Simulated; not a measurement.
Input of a run:

Contents of input.yaml:

```yaml
crystal:
  lattice:
    - [2.0915, 1.207528088, 9.7123333333]
    - [-2.0915, 1.207528088, 9.7123333333]
    - [0.0, -2.415056176, 9.7123333333]
  atoms:
    - { symbol: Bi, position: [0.60194, 0.60194, 0.60194] }
    - { symbol: Bi, position: [0.39806, 0.39806, 0.39806] }
    - { symbol: Te, position: [0.0, 0.0, 0.0] }
    - { symbol: Se, position: [0.7884, 0.7884, 0.7884] }
    - { symbol: Se, position: [0.2116, 0.2116, 0.2116] }
hamiltonian:
  xc: rpbe
  pseudopotentials: { kind: paw }
  dispersion: d3bj
kpoints:
  mp_grid: { grid: [7, 7, 7] }
scf:
  occupations: { method: fermi_dirac, width: 0.05 }
output:
  forces: true
  stress: true
  eigenvalues: true
  write_density: true
  write_potential: true
  elf: true
  volumetric_format: npy
relax:
  f_tol: 0.01
  max_steps: 40
  cell: { stress_tol: 0.05 }
```

Potentials or basis: built-in PAW.

Launch:

```console
$ dft run input.yaml --threads 2 --pin off --max-ram 5632MiB --backend cpu --events-out ev --progress --plain --runs-dir out
```

Q: Predict the space group after relaxing (to 0.05 Å).

A: R-3m (No. 166).

Q: Estimate the band gap on the k mesh.

A: None (metal or under the smearing width).

Final structure:
```
Bi Te Se
1.0
     1.89178    1.09222    9.44931
    -1.89178    1.09222    9.44931
     0.00000   -2.18444    9.44931
Bi Te Se
2 1 2
Direct
  0.59369 0.59369 0.59369
  0.40631 0.40631 0.40631
  0.00000 0.00000 0.00000
  0.79928 0.79928 0.79928
  0.20072 0.20072 0.20072
```

Caveat: spin-orbit coupling is left out, which moves the levels of the heavy elements.
